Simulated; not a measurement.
Crystal: SiO2.

```xyz
6
Lattice="4.2332 0.0000 0.0000 0.0000 4.2332 0.0000 0.0000 0.0000 2.6935" Properties=species:S:1:pos:R:3 pbc="T T T"
Si    0.0000    0.0000    0.0000
Si    2.1166    2.1166    1.3467
O     3.4155    0.8177    1.3467
O     1.2989    1.2989    0.0000
O     0.8177    3.4155    1.3467
O     2.9343    2.9343    0.0000
```

The cell comes from a database or a generator and needn't be the stable form of this composition.

Program: an electronic-structure code. Alike in all runs: potentials or basis all-electron LAPW, scalar-relativistic; no spin polarisation; cell as given; k mesh 6 × 6 × 10; smearing fermi-dirac 0.05 eV.

Question: Order these runs on this cell by their pressure, lowest first.
A. level PBEsol; cutoff (eV) 449; basis error allowed 0.001 eV/atom
B. level LDA; cutoff (eV) 413; basis error allowed 0.002 eV/atom
C. level PBE; cutoff (eV) 412; basis error allowed 0.002 eV/atom

Answer: B (-13.9 GPa), A (-6.7 GPa), C (-0.1 GPa).

Not every run made on this cell is shown here.

Run times: 3 timed runs behind this (inputs of 6 atoms) took 14 to 19 s of wall time each, on 4 threads of AMD EPYC 7R43 (Zen 3) or Arm Neoverse V1. The hosts were shared, so the times are rough. The program was a development build.
